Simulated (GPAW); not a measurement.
# CdTe (P6_3mc) in GPAW: notebook, part 2 of 2

GPAW 26.7.0. The steps go on from the part before.

## Step 3: G0W0 quasiparticle levels, PBEsol

File run.py:

```python
import json
import numpy as np
from ase import Atoms
from ase.dft.bandgap import bandgap
from ase.io import write
from gpaw import GPAW, PW, setup_paths
from gpaw.response.g0w0 import G0W0

setup_paths.insert(0, '.')

atoms = Atoms(['Te', 'Te', 'Cd', 'Cd'],
              cell=[[4.6332671542, 0.0, 0.0],
                    [-2.3166335771, 4.012527058, 0.0],
                    [0.0, 0.0, 7.60243218]],
              scaled_positions=[[0.6666666667, 0.3333333333, 0.87463544],
                                [0.3333333333, 0.6666666667, 0.37463544],
                                [0.6666666667, 0.3333333333, 0.50036456],
                                [0.3333333333, 0.6666666667, 0.00036456]],
              pbc=True)

calc = GPAW(mode=PW(450),
            xc='PBEsol',
            kpts={'size': (2, 2, 1), 'gamma': True},
            occupations={'name': 'fermi-dirac', 'width': 0.001},
            nbands=31,
            convergence={'density': 1e-06},
            maxiter=150,
            txt='gpaw.txt')
atoms.calc = calc
energy = atoms.get_potential_energy()
calc.write('gs.gpw')
write('result.traj', atoms)
print(f'Energy: {energy:.6f} eV')
print('Fermi level:', round(calc.get_fermi_level(), 4), 'eV')
print(f'Gap: {bandgap(calc)[0]:.4f} eV, direct: {bandgap(calc, direct=True)[0]:.4f} eV')

calc.diagonalize_full_hamiltonian(nbands=425)
calc.write('full.gpw', mode='all')

ibz = calc.get_ibz_k_points()
gap, vbm, cbm = bandgap(calc, output=None)
gap, direct, _ = bandgap(calc, direct=True, output=None)
gamma = int(np.abs(ibz).sum(1).argmin())
kpts = sorted({gamma, vbm[1], cbm[1], direct[1]})
gw = G0W0(calc='full.gpw',
          filename='gw',
          ecut=120,
          ecut_extrapolation=True,
          relbands=(-2, 2),
          kpts=kpts,
          integrate_gamma='WS',
          ppa=True)
gw.calculate()
results = {mode: {key: np.asarray(r[key]).tolist() for key in ['f', 'eps', 'vxc', 'exx', 'sigma', 'Z', 'qp', 'sigma_eskn']}
           for mode, r in gw.all_results.items()}
json.dump({'kpts': ibz[kpts].tolist(), 'results': results}, open('gw.json', 'w'))
for mode, r in results.items():
    f, qp = np.array(r['f']), np.array(r['qp'])
    print(mode, 'quasiparticle energies (eV):')
    print(qp.round(3))
    print(mode, 'gap:', round(qp[f < 0.5].min() - qp[f > 0.5].max(), 4), 'eV')
```

Potentials or basis: PAW data sets generated in the run's folder for this functional, pw.

Run with:

```sh
$ gpaw-setup -x -f PBEsol Cd Te
$ OMP_NUM_THREADS=1 python run.py
```

gpaw.txt:

```text
__  _  _
 | _ |_)|_||  |
 |__||  | ||/\| - 26.7.0

Input parameters:
  mode=PW(ecut=450.00000000000006),
  convergence={'density': 1e-06},
  kpts=MonkhorstPack(size=(2, 2, 1), gamma=True),
  maxiter=150,
  nbands=31,
  occupations=Occupations(name='fermi-dirac', width=0.001),
  xc=XC(name='PBEsol')

Diagonalizing LCAO Hamiltonian
Converting LCAO to pw mode

             Te

        Te   Cd

        Cd

Atoms  # Å, Bohr magnetons
|   | symbol |         x |        y |        z |    initial magnetic moments |
|---|--------|-----------|----------|----------|-----------------------------|
| 0 |     Te |  2.316634 | 1.337509 | 6.649357 | ( 0.0000,  0.0000,  0.0000) |
| 1 |     Te | -0.000000 | 2.675018 | 2.848141 | ( 0.0000,  0.0000,  0.0000) |
| 2 |     Cd |  2.316634 | 1.337509 | 3.803988 | ( 0.0000,  0.0000,  0.0000) |
| 3 |     Cd | -0.000000 | 2.675018 | 0.002772 | ( 0.0000,  0.0000,  0.0000) |

Unit cell  # Å
| periodic |         x |        y |        z |  lengths |     angles |
|----------|-----------|----------|----------|----------|------------|
|      yes |  4.633267 | 0.000000 | 0.000000 | 4.633267 |  90.000000 |
|      yes | -2.316634 | 4.012527 | 0.000000 | 4.633267 |  90.000000 |
|      yes |  0.000000 | 0.000000 | 7.602432 | 7.602432 | 120.000000 |

Number of symmetries: 6
Symmetry operations  # r_c * U_cc + t_c -> r_c
|   | kind |            matrix            |
|---|------|------------------------------|
| 0 |  σ   |  1, 1, 0,  0,-1, 0,  0, 0, 1 |
| 1 |  E   |  1, 0, 0,  0, 1, 0,  0, 0, 1 |
| 2 |  C3  |  0, 1, 0, -1,-1, 0,  0, 0, 1 |
| 3 |  σ   |  0,-1, 0, -1, 0, 0,  0, 0, 1 |
| 4 |  σ   | -1, 0, 0,  1, 1, 0,  0, 0, 1 |
| 5 |  C3  | -1,-1, 0,  1, 0, 0,  0, 0, 1 |

BZ-sampling:
  Number of BZ points: 4
  Number of IBZ points: 2

  Monkhorst-Pack size: [2, 2, 1]
  Monkhorst-Pack shift: [0.25, 0.25, 0.0]

K-points  # in reciprocal-cell coordinates
|   |                                coordinates |     weight |
|---|--------------------------------------------|------------|
| 0 | (  0.00000000,   0.00000000,   0.00000000) | 0.25000000 |
| 1 | (  0.50000000,   0.50000000,   0.00000000) | 0.75000000 |

Plane wave coefficients: 3066
Cutoff: 450.00000000000006 eV

Spin-components: 1 (collinear spins)
Bands:           31
Projectors:      22
Spin-degeneracy: 2
Datatype:        complex128

Parallelization:
  kpt:    1
  domain: 1
  band:   1

Density:
  Valence electrons: 36.0
  Components: 1
  Grid points: [24 24 40]
  Charge: 0.0  # |e|

Potential:
  Grid points: [24 24 40]

species:
  Te:
    name:    Tellurium
    Z:       52.0
    valence: 6
    core:    46
    charge:  0.0  # [|e|]
    compensation charges:
      type: gauss
      rc: 0.36  # [Å]
      lmax: 2
    cutoffs:
      filter: 2.09  # [Å]
      core: 3.17  # [Å]
    projectors
    | kind |    occ | energy [eV] | rcut [Å] |
    |------|--------|-------------|----------|
    |   5s |  2.000 |     -15.132 |    1.180 |
    |   5p |  4.000 |      -5.970 |    1.196 |
    |    s |        |      12.080 |    1.180 |
    |    p |        |      21.241 |    1.196 |
    |    d |        |       0.000 |    1.238 |

    Using partial waves for Te as LCAO basis

  Cd:
    name:    Cadmium
    Z:       48.0
    valence: 12
    core:    36
    charge:  0.0  # [|e|]
    compensation charges:
      type: gauss
      rc: 0.38  # [Å]
      lmax: 2
    cutoffs:
      filter: 2.12  # [Å]
      core: 2.62  # [Å]
    projectors
    | kind |    occ | energy [eV] | rcut [Å] |
    |------|--------|-------------|----------|
    |   5s |  2.000 |      -5.696 |    1.191 |
    |   5p |  0.000 |      -1.145 |    1.228 |
    |   4d | 10.000 |     -11.735 |    1.164 |
    |    s |        |      21.516 |    1.191 |
    |    p |        |      26.066 |    1.228 |
    |    d |        |      15.476 |    1.164 |

    Using partial waves for Cd as LCAO basis

Reference energy: -673628.437856  # eV

eigensolver:
  PPCG
  Converge bands: occupied
  niter=2

density mixing:
  MSR1-Mixer
  Pratt-step length: 0.05
  Maximum mixing coefficient: 0.75
  Old densities: 10
  SVD Regularization: 0.005
  Good broyden scale: 1.0
  Trust region scale: 1.0
  Backstep threshold: 4.0
  History deletion threshold: 6.0
  Fourier metric: weight=20.0, sigma=0.015

occupation numbers:
  Fermi-Dirac:
    width: 0.0010  # eV

poisson solver:
  ecut: 3600.0000000000005  # eV

xc functional:
  name: PBEsol with 2 nearest neighbor stencil

convergence criteria:
- Maximum integral of absolute [dens]ity change: 1e-06 electrons / valence electron
- Maximum [total energy] change in last 3 cyles: 0.0005 eV / valence electron
- Maximum integral of absolute [eigenst]ate change: 4e-08 eV^2 / valence electron
maximum number of iterations: 150

SCF iterations
|iter     | |      energy | eigst |  dens |
|---------|-|-------------|-------|-------|
|iter:   1| |  -10.897638 | -0.48 |       |
|iter:   2| |  -10.770472 | -2.34 | -1.19 |
|iter:   3| |  -10.269716 | -1.49 | -1.23 |
|iter:   4| |  -10.264250 | -3.24 | -1.75 |
|iter:   5| |  -10.262703c| -3.64 | -2.24 |
|iter:   6| |  -10.262769c| -5.27 | -2.90 |
|iter:   7| |  -10.262778c| -6.37 | -3.50 |
|iter:   8| |  -10.262778c| -7.22 | -4.23 |
|iter:   9| |  -10.262778c| -7.55c| -4.54 |
|iter:  10| |  -10.262778c| -8.01c| -5.13 |
|iter:  11| |  -10.262778c| -8.58c| -5.52 |
|iter:  12| |  -10.262778c| -9.06c| -6.04c|

Converged in 12 steps
Energy contributions relative to reference atoms: (reference = -673628.437856)

Energy contributions:
  Kinetic:          33.488652
  Coulomb:         -29.899072
  Zero:              0.571903
  External:          0.000000
  Xc:              -14.424261
  Entropy:          -0.000000
  Spinorbit:         0.000000
  ----------------------------
  Free energy:     -10.262778
  Extrapolated:    -10.262778

dipole moment: (-0.000077, -0.000134, -19.834179)  # |e|*Ang

Fermi level: 3.486
Eigenvalues  # (at kpt = [0.000, 0.000, 0.000])
| band index |      eig [eV] | occ [0-2] |
|------------|---------------|-----------|
|          0 |        -7.636 |     2.000 |
|        ... |               |           |
|         10 |        -4.691 |     2.000 |
|         11 |        -4.371 |     2.000 |
|         12 |        -0.985 |     2.000 |
|         13 |         2.588 |     2.000 |
|         14 |         2.588 |     2.000 |
|         15 |         3.281 |     2.000 |
[... 8 lines left out ...]
|         24 |         8.914 |     0.000 |
|         25 |        10.486 |     0.000 |
|        ... |               |           |
|         30 |        12.334 |     0.000 |

Gap: 0.508 eV
Transition (v -> c):
  (s=0, k=0, n=17, [0.00, 0.00, 0.00]) -> (s=0, k=0, n=18, [0.00, 0.00, 0.00])
No difference between direct/indirect transitions
# Writing to gs.gpw (mode='')

Matrix size: 3066x3066
# Writing to full.gpw (mode='all')
```

gw.w.txt:

```text
FrequencyGridDescriptor(from 0.000+0.000j to 0.000+27.211j eV, 2 points)
FrequencyGridDescriptor(from 0.000+0.000j to 0.000+27.211j eV, 2 points)

BZ k-points: Symmetries present (total): 6

4 k-points: 2 x 2 x 1 Monkhorst-Pack grid + [1/4,1/4,0.000000]
2 k-points in the irreducible part of the Brillouin zone
       k-points in crystal coordinates                weights
   0:     0.00000000    0.00000000    0.00000000          1/4
[... 129 lines left out ...]
qp:      QP-energies [eV]

k-point 0 (0): (0.000, 0.000, 0.000)                GW
band       f     eps     vxc     exx   sigma  dsigma       Z      qp
                                                                   GW
  16   1.000   3.357 -15.761 -18.118   1.658  -0.275   0.785   2.808
  17   1.000   3.357 -15.761 -18.118   1.658  -0.275   0.785   2.808
  18   0.000   3.864 -13.490  -8.922  -4.310  -0.256   0.796   4.069
  19   0.000   4.779 -12.213  -7.727  -4.359  -0.258   0.795   4.881
```

Run time: 2.2 min. Hardware: 1 thread of Intel Xeon Platinum 8488C (Sapphire Rapids), shared host; peak memory 1 GiB.

These settings aren't checked as converged: the numbers below hold their error.

What came out:

| Item | Value |
| --- | --- |
| Free energy | -10.2628 eV |
| Band gap on the k mesh, mean-field level | 0.51 eV, direct |
| Quasiparticle gap | 1.26 eV |
| Least direct quasiparticle gap | 1.26 eV |

Caveat: the k mesh is coarse (spacing up to 0.83 Å⁻¹), so the values aren't converged; the quasiparticle gap is taken among the few k points that were corrected; the k mesh is too small for a converged quasiparticle gap; the long-wavelength limit can be off by several per cent where d states take part; spin-orbit coupling is left out, which moves the levels of the heavy elements.
